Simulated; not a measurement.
Ce, 1 atom in the cell. The structure is cubic, space group Fm-3m (No. 225). Conventional cell: a = 5.161 Å, b = 5.161 Å, c = 5.161 Å, α = 90.00°, β = 90.00°, γ = 90.00°. Ce (site symmetry m-3m) is surrounded by 12 Ce at 3.65 Å. 

- Program: an electronic-structure code
- Task: relaxation of cell and atoms
- Functional: PBEsol
- Potentials or basis: all-electron LAPW, scalar-relativistic
- Basis error allowed: 0.001 eV/atom
- k mesh: 9 × 9 × 9
- Occupations: fermi-dirac, width 0.05 eV
- Spin: collinear spin, ferromagnetic start
- Starting moments: [1.0] μB

Potentials or basis: all-electron LAPW, scalar-relativistic.

Launch:

```sh
$ dft run input.yaml --threads 2 --pin off --max-ram 6144MiB --backend cpu --events-out ev --progress --plain --runs-dir out
```

Hardware: 2 threads of Arm Neoverse V1, on a shared host.

Task: How long does it take, and how much memory?

Result: Wall time 46 s on 2 threads of Arm Neoverse V1, on a shared host, peak memory 0.36 GiB. Counts: scf iterations 81, plane waves 137, k points 35, bands 24, ion steps 6.
